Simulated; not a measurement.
# LaHg, space group Pm-3m: a surface slab

With the Python package of the program (0.2.0).

Run as a notebook:

**Cell 1**
```python
import warnings

import dft as az
from ase import Atoms
from ase.build import surface
from ase.constraints import FixAtoms
import numpy as np
```

**Cell 2**
```python
warnings.simplefilter("ignore", az.DeckWarning)
```

**Cell 3**
```python
atoms = Atoms(
    ["La", "Hg"],
    scaled_positions=[
        [0.5, 0.5, 0.5],
        [0.0, 0.0, 0.0],
    ],
    cell=[
        [3.864, 0.0, 0.0],
        [0.0, 3.864, 0.0],
        [0.0, 0.0, 3.864],
    ],
    pbc=True,
)
# Miller indices count the vectors of the cell as typed
slab = surface(atoms, (1, 0, 0), 2, vacuum=6.0)
slab.pbc = True
```

**Cell 4**
```python
print(slab.get_chemical_formula(), "area {:.3f} A^2, cell height {:.2f} A".format(np.linalg.norm(np.cross(slab.cell[0], slab.cell[1])), slab.cell[2, 2]))
# hold the lower half
slab.set_constraint(FixAtoms(mask=slab.positions[:, 2] < slab.positions[:, 2].mean()))
```
Output:
```text
Hg2La2 area 14.930 A^2, cell height 17.80 A
```

**Cell 5**
```python
def settings(structure):
    return (
        az.Crystal.from_ase(structure).calculation()
        .functional("r2SCAN")
        .basis(500)
        .accuracy("low")
        .occupations("Marzari-Vanderbilt", width=0.3)
        .initial_density(normalization="atom")
        .scf(max_iterations=150, lower_state_search="light")
    )
```

**Cell 6**
```python
job = (
    settings(slab)
    .kpoints(5, 5, 1)
    .electric_field(axis=3, dipole_correction=True)
    .relax(force_tolerance=0.03, max_steps=30)
)
done = job.run()
data = done.report
```
Output:
```text
RunWarning: efield: at this solve's end the planar-averaged density reaches 4.39e-4 e/Å³ inside the ramp window [0.8938, 0.1062] (bound 1e-5 e/Å³); the window's nearer edge stands 4.11 Å from this solve's nearest atom along the axis. Its work functions, free energy, forces, stress, dipole, levels and responses can be off, and this figure does not tell by how much. The cell may have no vacuum [...]
```

**Cell 7**
```python
type(done).__name__, type(data).__name__
```
Output:
```text
('RunOutcome', 'dict')
```

**Cell 8**
```python
data["n_electrons"]
```
Output:
```text
62.0
```

**Cell 9**
```python
print(f"slab free energy {data['free_energy_ev']:.4f} eV, Fermi level {data['fermi_energy_ev']:.3f} eV")
face = data["work_function"]
print("work function (eV), upper and lower face:", *(round(face[k], 3) for k in ("phi_plus_ev", "phi_minus_ev") if face.get(k) is not None))
print(f"dipole {face['dipole_moment_e_ang']:+.4f} e A")
```
Output:
```text
slab free energy -40185.3694 eV, Fermi level 4.102 eV
work function (eV), upper and lower face: 3.086 4.018
dipole +0.0762 e A
```

**Cell 10**
```python
# two faces, so half the excess energy for each
bulk = settings(atoms).kpoints(6, 6, 6).run().report
excess = data["free_energy_ev"] - bulk["free_energy_ev"] * len(slab) / len(atoms)
area = np.linalg.norm(np.cross(slab.cell[0], slab.cell[1]))
print(f"mean surface energy {excess / (2 * area) * 16.02177:.3f} J/m^2 ({1000 * excess / (2 * area):.1f} meV/A^2)")

print("atom   z before  z after (A)")
for atom, site in zip(slab, done.lattice.sites):
    print(f"{atom.symbol:3s} {atom.z:9.3f} {site.position_ang[2]:9.3f}")
```
Output:
```text
mean surface energy 1.053 J/m^2 (65.7 meV/A^2)
atom   z before  z after (A)
La      7.932     7.932
Hg      6.000     6.000
La     11.796    11.713
Hg      9.864     9.945
```

Caveats:
- The settings weren't tested for convergence.
- The density doesn't vanish in the vacuum (a short gap or a low cutoff), which blurs the vacuum level.
- For a metal this k-point mesh is coarse: on a finer one energies can move by several to tens of meV an atom and pressures by half a GPa or more, differences at one mesh by less.
- The relaxation stopped at 0.016 eV/Å, so the energy gained is a lower bound and displacements are uncertain.
- The zero of the levels is a convention of the potentials, so an absolute Fermi energy is no work function.
- The free energy holds a sizeable smearing term, which stands for no physical temperature.
- Spin-orbit coupling, which matters for elements this heavy, is left out.
- The structure is a deposited one; some such entries were measured under pressure or heat, so a shift against it needn't be the functional's error alone.
- Warnings are shown shortened and without file and line.
- The slab is thin and cut from the structure as given; a cut can leave two unlike or polar faces, and the surface energy is then their mean. Miller indices refer to the vectors of the cell as typed, and the lattice isn't relaxed for this functional, so relaxation and surface energy can hold strain.
- The script silences the warnings on its input, which a real study should read.
- Run time: 49 s on 1 thread of Arm Neoverse V2, on a shared host, peak memory 0.76 GiB.
